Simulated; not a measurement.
# YbPd$_{3}$: levels along high-symmetry lines

```
Yb Pd
1.0
     4.04600    0.00000    0.00000
     0.00000    4.04600    0.00000
     0.00000    0.00000    4.04600
Yb Pd
1 3
Direct
  0.00000 0.00000 0.00000
  0.00000 0.50000 0.50000
  0.50000 0.00000 0.50000
  0.50000 0.50000 0.00000
```

Atom numbers follow the list: Yb1, Pd2, Pd3, Pd4.

The cell comes from COD entry 1522938, which wasn't checked; take it as a given geometry.

Spin polarisation is left out, and whether a magnetic state lies lower isn't shown here. Semilocal functionals without U also describe localised f shells poorly.

No spin–orbit coupling, which matters for the heavy atoms here.

The calculation used DFT, PBE, all-electron LAPW, scalar-relativistic.

Numerical set-up: a Γ-centred 8×8×8 k mesh, Fermi–Dirac smearing of 0.08 eV, basis error target 0.5 meV/atom, no spin polarisation.

Points in fractions of the reciprocal vectors of this cell: Γ (0, 0, 0), X (0, 0.5, 0), M (0.5, 0.5, 0), R (0.5, 0.5, 0.5). The path joins them by straight lines in the order Γ–X–M–Γ–R–X–R–M; legs that retrace an earlier one aren't tabulated. Energies are in eV from the Fermi level.

Is there a gap?

None at this level of theory (metallic, semimetallic, or a small gap that the functional closes).

List the levels between -14 and 8 eV at the symmetry points.


Γ: -6.47, -4.59 (×2), -4.58, -4.24 (×3), -2.11 (×3), -0.88 (×2), -0.42 (×3), -0.41 (×3), -0.39, -0.32, 0.09 (×3), 3.92 (×3), 4.59 (×2), 7.60 (×3)
X: -4.26, -4.11, -3.73, -3.69, -3.38, -2.90 (×2), -2.83, -2.53 (×2), -1.70, -1.63 (×2), -1.62, -1.42, -0.83, -0.33 (×3), -0.26 (×2), -0.24, -0.15, 0.10, 3.22 (×2), 3.85, 5.60, 7.25
M: -3.44 (×2), -3.20, -3.18, -2.79, -2.73, -2.63 (×2), -2.53 (×2), -2.05, -1.92, -1.81 (×2), -1.67, -1.23, -0.40, -0.35 (×2), -0.34, -0.31, -0.29 (×2), -0.10, 2.28 (×2), 4.21 (×2), 6.14, 7.38
R: -4.49 (×3), -4.45, -2.73 (×3), -2.02 (×3), -1.74 (×2), -0.55, -0.42 (×3), -0.39 (×3), -0.22 (×3), 1.08, 2.09 (×3), 3.33 (×3), 7.39 (×2)

Timing: the run behind this (4 atoms in its input) took 2.6 min of wall time on one thread (processor not recorded). The program was a development build.
